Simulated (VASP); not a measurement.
Set up this calculation in VASP 6.6.1, as the native input.

- Task: band structure
- Functional: PBE
- Potentials or basis: VASP PAW PBE potentials, release 64 (Al, Mg, C)
- Cutoff: 520 eV
- k mesh: 8 × 8 × 6
- Occupations: gaussian, width 0.02 eV
- Spin: no spin polarisation
- Further INCAR settings: ALGO = Normal; EDIFF = 1e-06

The system is MgAl2C2.

```
Al Mg C
1.0
     3.37700    0.00000    0.00000
    -1.68850    2.92457    0.00000
     0.00000    0.00000    5.81700
Al Mg C
2 1 2
Direct
  0.66667 0.33333 0.62270
  0.33333 0.66667 0.37730
  0.00000 0.00000 0.00000
  0.66667 0.33333 0.26540
  0.33333 0.66667 0.73460
```

These files were run (other wordings do the same):

POSCAR

```
MgAl2C2
1.0
    3.3770000000      0.0000000000      0.0000000000
   -1.6885000000      2.9245677886      0.0000000000
    0.0000000000      0.0000000000      5.8170000000
Al Mg C
2 1 2
Direct
    0.6666666667      0.3333333333      0.6227000000
    0.3333333333      0.6666666667      0.3773000000
    0.0000000000      0.0000000000      0.0000000000
    0.6666666667      0.3333333333      0.2654000000
    0.3333333333      0.6666666667      0.7346000000
```

INCAR.step1

```
SYSTEM = MgAl2C2
PREC     = Accurate       ! precision mode
ENCUT    = 520            ! plane-wave cutoff, eV
EDIFF    = 1E-6           ! SCF threshold, eV
ISMEAR   = 0              ! smearing method
SIGMA    = 0.02           ! smearing width, eV
LREAL    = .False.        ! projectors in reciprocal space
LASPH    = .True.         ! aspherical terms in the spheres
NELM     = 100            ! most SCF steps
ALGO     = Normal         ! electronic algorithm
ISIF     = 2              ! what is computed and relaxed
LWAVE    = .False.        ! write WAVECAR
LCHARG   = .True.         ! write CHGCAR
GGA      = PE             ! functional
```

KPOINTS.step1

```
regular mesh
0
Gamma
  8 8 6
  0 0 0
```

INCAR.step2

```
SYSTEM = MgAl2C2
PREC     = Accurate       ! precision mode
ENCUT    = 520            ! plane-wave cutoff, eV
EDIFF    = 1E-6           ! SCF threshold, eV
ISMEAR   = 0              ! smearing method
SIGMA    = 0.05           ! smearing width, eV
LREAL    = .False.        ! projectors in reciprocal space
LASPH    = .True.         ! aspherical terms in the spheres
NELM     = 100            ! most SCF steps
ALGO     = Normal         ! electronic algorithm
ISIF     = 2              ! what is computed and relaxed
LWAVE    = .False.        ! write WAVECAR
LCHARG   = .False.        ! write CHGCAR
GGA      = PE             ! functional
ICHARG   = 11             ! starting density
```

KPOINTS.step2

```
path GMKGALHA,LM,KH
10
line-mode
reciprocal
 0.0000000000  0.0000000000  0.0000000000  G
 0.5000000000  0.0000000000  0.0000000000  M

 0.5000000000  0.0000000000  0.0000000000  M
 0.3333333333  0.3333333333  0.0000000000  K

 0.3333333333  0.3333333333  0.0000000000  K
 0.0000000000  0.0000000000  0.0000000000  G

 0.0000000000  0.0000000000  0.0000000000  G
 0.0000000000  0.0000000000  0.5000000000  A

 0.0000000000  0.0000000000  0.5000000000  A
 0.5000000000  0.0000000000  0.5000000000  L

 0.5000000000  0.0000000000  0.5000000000  L
 0.3333333333  0.3333333333  0.5000000000  H

 0.3333333333  0.3333333333  0.5000000000  H
 0.0000000000  0.0000000000  0.5000000000  A

 0.5000000000  0.0000000000  0.5000000000  L
 0.5000000000  0.0000000000  0.0000000000  M

 0.3333333333  0.3333333333  0.0000000000  K
 0.3333333333  0.3333333333  0.5000000000  H
```

Potentials or basis: VASP PAW PBE potentials, release 64 (Al, Mg, C).

Launch:

```sh
$ cat potpaw_PBE.64/Al/POTCAR potpaw_PBE.64/Mg/POTCAR potpaw_PBE.64/C/POTCAR > POTCAR
$ cp INCAR.step1 INCAR
$ cp KPOINTS.step1 KPOINTS
$ mpirun -np 1 vasp_std > vasp.out
$ cp INCAR.step2 INCAR
$ cp KPOINTS.step2 KPOINTS
$ mpirun -np 1 vasp_std > vasp.out
```

Results of the run:

```json
{"Band gap on the k mesh": "1.60 eV, indirect (least direct gap 2.62 eV)", "Band gap along the path": "1.60 eV, indirect (least direct gap 2.61 eV)"}
```

Caveat: the log is that of the step along the path at fixed density, whose energy, stress, charges and moments have no meaning.

Run time: 64 s on 1 thread of Intel(R) Xeon(R) Platinum 8488C (Sapphire Rapids), with other jobs on the host, peak memory 0.22 GiB.
